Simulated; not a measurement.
Here is a calculation.

input.yaml

```yaml
crystal:
  lattice:
    - [3.62456679, 0.0, 0.0]
    - [0.0, 3.62456679, 0.0]
    - [0.0, 0.0, 3.62456679]
  atoms:
    - { symbol: Pt, position: [0.0, 0.0, 0.0] }
    - { symbol: Ni, position: [0.5, 0.5, 0.0] }
    - { symbol: Ni, position: [0.0, 0.5, 0.5] }
    - { symbol: Ni, position: [0.5, 0.0, 0.5] }
hamiltonian:
  xc: pbesol
  pseudopotentials: { kind: paw }
magnetization:
  spin_polarized: true
  initial_magnetization: 0.0
  spin_locking: { lock_magnetization: hard }
kpoints:
  mp_grid: { grid: [6, 6, 6] }
scf:
  occupations: { method: fermi_dirac, width: 0.05 }
  lower_state_search: "off"
output:
  forces: true
  stress: true
  eigenvalues: true
  write_density: true
  write_potential: true
  elf: true
  volumetric_format: npy
```

Potentials or basis: built-in PAW.

Run with:

```sh
$ dft run input.yaml --threads 2 --pin off --max-ram 5632MiB --backend cpu --events-out ev --progress --plain --runs-dir out
```

Q: What does it give for the pressure?

A: -6.6 GPa.

Caveat: the total moment is fixed, so each spin has its own Fermi level; the PAW data sets come from PBE, with cores solved anew for the run's functional, which leaves a small shift of forces and pressure; the thresholds are loose for stress. Spin-orbit coupling is left out, which matters for the levels of Pt.

Timing: the PBEsol single point behind this (4 atoms in its input) needed 5.6 s of wall time on 2 threads of Intel Xeon at 2.5 GHz (Skylake/Cascade Lake), with a peak memory of 0.39 GiB. The host was shared, and the program was a development build.
